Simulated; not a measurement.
**Run, BBr3**

The input, for the program (plane waves, PAW):

```yaml
crystal:
  lattice:
    - [6.399279, 0.0, 0.0]
    - [-3.199639, 5.541938, 0.0]
    - [0.0, 0.0, 6.813465]
  atoms:
    - { symbol: B, position: [0.3333, 0.6667, 0.25] }
    - { symbol: B, position: [0.6666, 0.3333, 0.75] }
    - { symbol: Br, position: [0.04715, 0.36314, 0.25] }
    - { symbol: Br, position: [0.68401, 0.04715, 0.75] }
    - { symbol: Br, position: [0.63686, 0.68401, 0.25] }
    - { symbol: Br, position: [0.95285, 0.63686, 0.75] }
    - { symbol: Br, position: [0.31599, 0.95285, 0.25] }
    - { symbol: Br, position: [0.36314, 0.31599, 0.75] }
  symmetry: { tolerance: 0.0003 }
kpoints:
  mp_grid: { grid: [5, 5, 4], shift: [0, 0, 0] }
  band_path:
    path:
      - [0.0, 0.0, 0.0]
      - [0.50000002, 3.0e-08, 0.0]
      - [0.33333334, 0.33333335, 0.0]
      - [0.0, 0.0, 0.0]
      - [0.0, 0.0, 0.5]
      - [0.50000002, 3.0e-08, 0.5]
      - [0.33333334, 0.33333335, 0.5]
      - [0.0, 0.0, 0.5]
      - [0.50000002, 3.0e-08, 0.5]
      - [0.50000002, 3.0e-08, 0.0]
      - [0.33333334, 0.33333335, 0.5]
    npoints: 6
magnetization:
  spin_polarized: false
scf:
  occupations: { method: fermi_dirac, width: 0.0216 }
  lower_state_search: "off"
  max_iter: 200
hamiltonian:
  pseudopotentials: { kind: paw }
  xc: r2scan
basis:
  ecutwfc: 500
  fft_grid_basis: typed
output:
  forces: true
  stress: true
  eigenvalues: true
  bader: true
  populations: true
  elf: true
  write_potential: true
  volumetric_format: npy
  dos:
    e_range: [-12, 8]
    de: 0.05
    projected: { site_lists: { B: [B], Br: [Br] } }
checkpoint:
  read: saved_state
```

The saved state is an earlier solution for the same cell, perhaps on another mesh. 

Parts of the output:

```
Free energy (F): -17074.9094 eV
Harris-Foulkes:  -17074.9094 eV  (|F-HF|=1.28e-7)
Internal energy: -17074.9094 eV  (E = F + TS)
E sigma→0 (E₀):  -17074.9094 eV
Fermi energy:    2.5615 eV
--- Forces (eV/Å), atoms counted from 1 ---
  atom   1  B      0.0000     0.0000     0.0000
  atom   2  B      0.0000     0.0000     0.0000
  atom   3  Br    -0.1016    -0.1947     0.0000
  atom   4  Br     0.1178    -0.1853     0.0000
  atom   5  Br     0.2194     0.0093     0.0000
  atom   6  Br     0.1016     0.1947     0.0000
  atom   7  Br    -0.1178     0.1853     0.0000
  atom   8  Br    -0.2194    -0.0093     0.0000
--- Stress (GPa, compression-positive) ---
        1.4147       0.0000       0.0000
        0.0000       1.4147       0.0000
        0.0000       0.0000       0.4960
  P = ⅓ Tr σ = 1.1085 GPa (11.085 kbar)
--- Löwdin populations: 8 sites ---
  site symbol       q [e]
     0      B      3.1632
     1      B      3.1632
     2     Br      6.8838
     3     Br      6.8838
     4     Br      6.8838
     5     Br      6.8838
     6     Br      6.8838
     7     Br      6.8838
  spilling = 0.0077 (of n_electrons = 48.0000)
```

Origin: a database entry at a rescaled volume.

The run behind this (8 atoms in its input) took 1.9 min on one thread (processor not recorded). The program was a development build.
